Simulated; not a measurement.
**Cd interstitial in CdTe**

These are results of DFT PBE, scalar-relativistic, plane waves, PAW, not measurements. Run with 420 eV cutoff, 2×2×2 k-mesh, shifted by half a step, Gaussian smearing of 0.01 eV, collinear spin in charge +1 alone.

Host crystal, relaxed:

```cif
data_structure
_symmetry_space_group_name_H-M 'P 1'
_symmetry_Int_Tables_number 1
_cell_length_a 4.6767
_cell_length_b 4.6767
_cell_length_c 7.6655
_cell_angle_alpha 90.000
_cell_angle_beta 90.000
_cell_angle_gamma 120.000
_cell_volume 145.20
loop_
_atom_site_label
_atom_site_type_symbol
_atom_site_fract_x
_atom_site_fract_y
_atom_site_fract_z
_atom_site_occupancy
Cd1 Cd 0.33333 0.66667 0.00022 1
Cd2 Cd 0.66667 0.33333 0.50022 1
Te1 Te 0.33333 0.66667 0.37478 1
Te2 Te 0.66667 0.33333 0.87478 1
```

Supercell of 36 atoms, rows in host cell vectors: 1 -1 1; 1 2 1; -2 -1 1. Atoms relax at the host's cell from a start displaced at random by 0.06 Å near the defect, so other minima may exist. The cell is small, so energies carry finite-size errors of tenths of an eV. The host's Kohn–Sham gap is 0.61 eV. Atoms are taken from and returned to the elements' standard states. Charged cells are corrected for image charges with the computed static dielectric tensor (mean 12.1) and aligned with the host's potential at far atoms (alignment terms reach 0.42 eV). No band-filling term is added, and the Fermi level counts from the host's valence band top.

Spin-orbit coupling is left out, which matters for the bands and energies of heavy elements.

Defect: Cd interstitial set at (0.000, 0.000, 0.438) of the host cell. In charges +2, +1, 0 some atom moved by up to 2.3 Å, so the relaxed defect can differ in kind from the start. Before relaxation its nearest neighbours are 3 Cd at 2.74 Å, 3 Te at 2.74 Å.

```json
{"charge": "+2", "E_f at the valence band top (eV)": "0.15", "over the neutral state (eV)": "-1.21", "moment (μB)": "0.00", "largest move (Å)": "2.26", "atoms near the site": "3 Te at 2.90 Å, 3 Cd at 3.34 Å"}
{"charge": "+1", "E_f at the valence band top (eV)": "0.60", "over the neutral state (eV)": "-0.76", "moment (μB)": "0.50", "largest move (Å)": "1.85", "atoms near the site": "2 Te at 3.10 Å, 1 Te at 3.11 Å, 3 Cd at 3.16 Å"}
{"charge": "0", "E_f at the valence band top (eV)": "1.36", "over the neutral state (eV)": "0.00", "moment (μB)": "0.00", "largest move (Å)": "1.84", "atoms near the site": "1 Cd at 3.06 Å, 2 Cd at 3.07 Å, 3 Te at 3.21 Å"}
```

Among the charges computed the stable one is +2 at the valence band top, changing to +1 at 0.45 eV. In charge 0 the extra carrier would gain by moving to a band edge of the host, so it isn't bound in the gap. In charge +1 the cell has partly filled bands: a level of the defect may be part filled, the carrier may sit in the host's bands, or levels may cross between the k points, so transitions that involve it are doubtful. Other sites of the defect weren't tried. Fractional moments come from partly filled bands of the small cell.

Timing: 6 of the runs behind this (inputs of 2 to 37 atoms) needed 10 s to 12 min of wall time each (median 3.6 min), on 1 to 4 threads of Arm Neoverse V2 or Intel Xeon 6975P-C (Granite Rapids), where recorded. Of these: PBE single point (36 atoms), 63 s on 4 threads; PBE relaxation (3 runs, 37 atoms), 6.2 to 12 min each on 4 threads. Launch command of the longest: `dft run input.yaml --threads 4 --pin off --max-ram 10240MiB --backend cpu --events-out ev --progress --plain --runs-dir out`. The times give a sense of scale, and aren't a controlled comparison. Some machines were shared with other jobs. The program was a development build.
